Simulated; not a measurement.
SCF questions for CoSi2

System: CoSi2, an experimental structure (space group Fm-3m); the cell holds 3 atoms. Source: COD entry 9009010, which need not be the ambient phase.

```
Co Si
1.0
     0.00000    2.67800    2.67800
     2.67800    0.00000    2.67800
     2.67800    2.67800    0.00000
Co Si
1 2
Direct
  0.00000 0.00000 0.00000
  0.25000 0.25000 0.25000
  0.75000 0.75000 0.75000
```

Site labels below count the atoms in this order, from 1.

The calculation used DFT, r2SCAN, PAW, plane waves, scalar-relativistic.

```
Plane-wave cutoff : 500 eV
k-point mesh      : 8×8×8 (Γ-centred)
Occupations       : Fermi–Dirac smearing, 0.1 eV
Spin              : collinear, starting moments Co1 3.00 μB
```

The starting density is a sum of atomic densities. β is the mixing step of the charge; the magnetisation has a step of its own, which the program sets unless it is named.

With one magnetic atom in the cell its copies can only be parallel; orders in a larger cell may lie lower. Only one magnetic start was run, with no search, so the state need not be the lowest.

Default run: converged in 20 iterations, non-magnetic, no gap on the k-mesh. The search for lower states is off, and runs that name a mixer don't switch to direct minimisation.

Question: Change to linear mixing, β 0.05, no preconditioner (limit 100 iterations). Does it converge, and to what?

Answer: Not converged after 100 iterations. The residual is still falling at the end, but too slowly: by 4.2 decades in 100 iterations (from 7.3e+00 to 4.2e-04 eV); the run has run out of iterations.

Question: What happens with Methfessel–Paxton smearing, width 0.3 eV (limit 100 iterations)?

Answer: Converged in 19 iterations: free energy shifted by +5.9 meV/atom, zero-width estimate unchanged, pressure -4.4 GPa against -4.3.

Question: Change to cutoff 700 eV. Does it converge, and to what?

Answer: Converged in 20 iterations: free energy shifted by -0.8 meV/atom.

Question: Outcome with Broyden, β 0.3, history 8, no preconditioner (limit 100 iterations)?

Answer: Converged in 18 iterations: the same free energy.

Question: Rank these settings by the iterations they needed, fewest first.
A. Anderson, β 0.02, history 4, no preconditioner
B. Broyden, β 0.3, history 8, no preconditioner
C. default SCF settings
D. Broyden, β 0.3, preconditioner local Kerker

Answer: D (17), B (18), C (20), A (90).

Command:
```sh
dft run input.yaml --threads 2 --pin off --max-ram 5120MiB --backend cpu --events-out ev --progress --plain --runs-dir out
```

Machine: 2 threads of Arm Neoverse V1, on a shared host.

Question: Estimate the wall time and peak memory of the default run on this machine.

Answer: 7.6 s, 0.44 GiB (20 iterations, 29 k-points after symmetry).
